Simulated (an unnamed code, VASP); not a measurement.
BP in VASP and in the unnamed code

```
CELL_PARAMETERS angstrom
3.18832 0.00000 0.00000
-1.59416 2.76116 0.00000
0.00000 0.00000 5.29007
ATOMIC_POSITIONS crystal
B 0.66667 0.33333 0.50041
B 0.33333 0.66667 0.00041
P 0.66667 0.33333 0.95729
P 0.33333 0.66667 0.45729
```

Change from the starting cell: all P atoms moved +0.438 Å, as atom 3 along Cartesian [0 0 1].

Alike in both runs: task single point; functional PBE; k mesh 12 × 12 × 6; occupations gaussian, width 0.05 eV; no spin polarisation.

|  | VASP | unnamed code |
| --- | --- | --- |
| version | VASP 6.6.1 | unnamed code |
| potentials or method | VASP PAW PBE potentials, release 64 (B, P) | scalar-relativistic, plane waves, PAW |
| plane-wave cutoff (eV) | 520 | 420 |
| valence electrons in the cell | 16 | 16 |

```csv
,VASP,unnamed code,unnamed code less VASP
gap on the k mesh at the Fermi level (eV),none,none,-
pressure (GPa),10.4,10.7,+0.28
largest component of the traceless stress (GPa),4.75,4.93,+0.176
rms of the force components (eV/Å),1.440,1.443,+0.0029
```

Atom by atom the forces differ by 0.003 eV/Å (rms over components). A gap of «none» marks a metal or a gap that the smearing closes. With one functional, cell and mesh, what is left measures potentials, basis and numerics.

Caveats: forces of over 1 eV/Å show positions far from the minimum, so gaps and moduli don't describe the material at rest.
